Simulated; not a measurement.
# Structures of BaO: which is lowest?

Plane-wave DFT with scalar-relativistic PAW potentials, cutoff 420 eV, Γ-centred meshes chosen by cell and gap, Gaussian smearing with energies taken to zero width. Every cell was relaxed (cell and atoms) in a run of its own, within the symmetry of its start. Functional: PBEsol.

Relaxed structures (starts from databases or built by putting these elements on another compound's sites):
A. Fm-3m, 2 atoms in the computed cell, a = 5.490 Å; sites (symmetry × multiplicity) Ba m-3m × 4, O m-3m × 4; start: database
B. P6_3/mmc, 4 atoms in the computed cell, a = 3.746 Å, c = 6.538 Å; sites (symmetry × multiplicity) Ba -6m2 × 2, O -3m. × 2; start: database

Q: Rank them by energy. Could pressure change the order?

A:
| structure | group | E − E(lowest) (meV/atom) | V (Å³/atom) | gap on mesh (eV) |
| --- | --- | --- | --- | --- |
| A | Fm-3m | 0.0 | 20.69 | 1.84 |
| B | P6_3/mmc | 2.7 | 19.87 | 2.44 |

A is lowest, 3 meV/atom under B. B is denser by 0.82 Å³/atom, so pressure favours it: ΔE/ΔV, with ΔE in eV and 1 eV/Å³ = 160.2 GPa, gives about 0.5 GPa for equal enthalpy if both cells were rigid, a rough figure since the two compress differently. Other structures may lie lower than all of these, and vibrations aren't counted.

Spin-orbit coupling is left out, which matters for the bands of heavy elements.

Cost: of two timed runs behind this (PBEsol cell relaxation; inputs of 2 to 4 atoms), the shorter needed 9.3 s of wall time and the longer 18 s, on 1 to 4 threads of Arm Neoverse V1 or Intel Xeon Platinum 8259CL (Skylake/Cascade Lake). The hosts were shared with other jobs. The program was a development build.
